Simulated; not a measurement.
LaBi₂O₄Cl (P4/mmm) from a database of computed structures was relaxed with 3 functionals in a plane-wave code, cell and atoms free, the symmetry of the start kept (meshes: PBE-D3(BJ) 6×6×4, r2SCAN+rVV10 6×6×4, PBE-D4 6×6×4). Calculated for a static, non-magnetic cell.

The r2SCAN+rVV10 result:
```xyz
8
Lattice="3.9393 0.0000 0.0000 0.0000 3.9393 0.0000 0.0000 0.0000 9.0468" Properties=species:S:1:pos:R:3 pbc="T T T"
La    0.0000    0.0000    0.0000
Bi    1.9696    1.9696    2.5865
Bi    1.9696    1.9696    6.4603
Cl    0.0000    0.0000    4.5234
O     0.0000    1.9696    1.5180
O     0.0000    1.9696    7.5289
O     1.9696    0.0000    1.5180
O     1.9696    0.0000    7.5289
```

Space group P4/mmm (No. 123), tetragonal; conventional cell a = 3.939 Å, c = 9.047 Å, 17.55 Å³ an atom. La is surrounded by 8 O at 2.49 Å; Bi is surrounded by 4 O at 2.24 Å and 4 Cl at 3.39 Å; Cl is surrounded by 8 Bi at 3.39 Å and 8 O at 3.59 Å; O is surrounded by 2 Bi at 2.24 Å and 2 La at 2.49 Å and 2 Cl at 3.59 Å.

(1) How does the cell change with PBE-D3(BJ)?

(2) How does the cell change with PBE-D4?

(3) How do the relaxed cells compare with measured ones?

Results:

(1) a = 3.959 Å, c = 9.038 Å; the volume differs by +0.9 % from r2SCAN+rVV10's. La has 8 O at 2.49 Å; Bi has 4 O at 2.26 Å and 4 Cl at 3.40 Å; Cl has 8 Bi at 3.40 Å (further sites aren't listed).

(2) a = 3.957 Å, c = 9.040 Å; the volume differs by +0.8 % from r2SCAN+rVV10's. La is surrounded by 8 O at 2.49 Å; Bi is surrounded by 4 O at 2.26 Å and 4 Cl at 3.40 Å; Cl is surrounded by 8 Bi at 3.40 Å (further sites aren't listed).

(3)
Set against measured values:
- Lattice constant a, measured 3.9863 Å: PBE-D3(BJ) 3.959 (-0.7 %), r2SCAN+rVV10 3.939 (-1.2 %), PBE-D4 3.957 (-0.7 %). Source: 3.9863 ± 0.0003 Å (a of tetragonal cell; 300 K; powder XRD, Rietveld refinement; ceramic; sintered pellet slightly La- and O-deficient with excess Cl; “Ultra-fast Oxygen Conduction in Sill'en Oxychlorides”, 2024, arxiv:2406.07723).
- Lattice constant c, measured 9.1063 Å: PBE-D3(BJ) 9.038 (-0.8 %), r2SCAN+rVV10 9.047 (-0.7 %), PBE-D4 9.040 (-0.7 %). Source: 9.1063 ± 0.0009 Å (c of tetragonal cell; 300 K; powder XRD, Rietveld refinement; ceramic; sintered pellet slightly La- and O-deficient with excess Cl; “Ultra-fast Oxygen Conduction in Sill'en Oxychlorides”, 2024, arxiv:2406.07723).
The calculated lattice is static; the measured one holds thermal expansion and zero-point motion. Reports marked as nanostructured, strained, doped, implanted or mixed samples, and transport gaps, were set aside.

Spin-orbit coupling is left out; in compounds of Pb, Bi, Tl or Hg it can lower a gap by up to about 1 eV, split its edges or invert the bands.

Wall-clock times with 8 atoms in the input: PBE band structure, 3.3 s; PBE-D4 relaxation, 9.3 s; PBE-D3(BJ) relaxation, 14 s; r2SCAN+rVV10 relaxation, 30 s. They ran on 4 threads of Intel Xeon 6975P-C (Granite Rapids). Launch command: `dft run input.yaml --threads 4 --pin off --max-ram 7372MiB --backend cpu --events-out ev --progress --plain --runs-dir out`. Each time covers all that its run computed. The hosts were shared, so the times are rough. The program was a development build.
